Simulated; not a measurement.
HgBr2: crystal against free molecules

Method: DFT PBE+D3(BJ), scalar-relativistic, plane waves, PAW.

Cutoff 420 eV; k points 6×6×2 on the computed 6-atom cell (Γ-centred); Gaussian smearing, width 0.02 eV; no spin polarisation.

The relaxed primitive cell holds 2 HgBr2 (symmetry kept; residual pressure -0.01 GPa). Each molecule is also computed alone in a box with 9 Å or more between images, first as cut from the crystal, then relaxed.

```cif
data_structure
_symmetry_space_group_name_H-M 'P 1'
_symmetry_Int_Tables_number 1
_cell_length_a 4.1261
_cell_length_b 4.1261
_cell_length_c 12.4744
_cell_angle_alpha 90.000
_cell_angle_beta 90.000
_cell_angle_gamma 113.973
_cell_volume 194.06
loop_
_atom_site_label
_atom_site_type_symbol
_atom_site_fract_x
_atom_site_fract_y
_atom_site_fract_z
_atom_site_occupancy
Hg1 Hg 0.83828 0.16172 0.49587 1
Hg2 Hg 0.16172 0.83828 0.99587 1
Br1 Br 0.11042 0.88958 0.36340 1
Br2 Br 0.88958 0.11042 0.86340 1
Br3 Br 0.43356 0.56644 0.12873 1
Br4 Br 0.56644 0.43356 0.62873 1
```

The lattice energy is -0.864 eV (-83.4 kJ/mol) a molecule against the relaxed free molecules, without zero-point or thermal terms. Free molecules keep the site symmetry that they have in the crystal, and one conformer stands for all of a formula. The molecules are strained by 0.099 eV each in the crystal, which takes 97.0 Å³ a molecule. The gap on the mesh is 2.18 eV in the crystal and 3.63 eV between the free molecule's highest filled and lowest empty level.

Spin-orbit coupling is left out.

Cost: 3 runs of about 2.1 core-minutes in all, on Arm Neoverse N1 (shared hosts).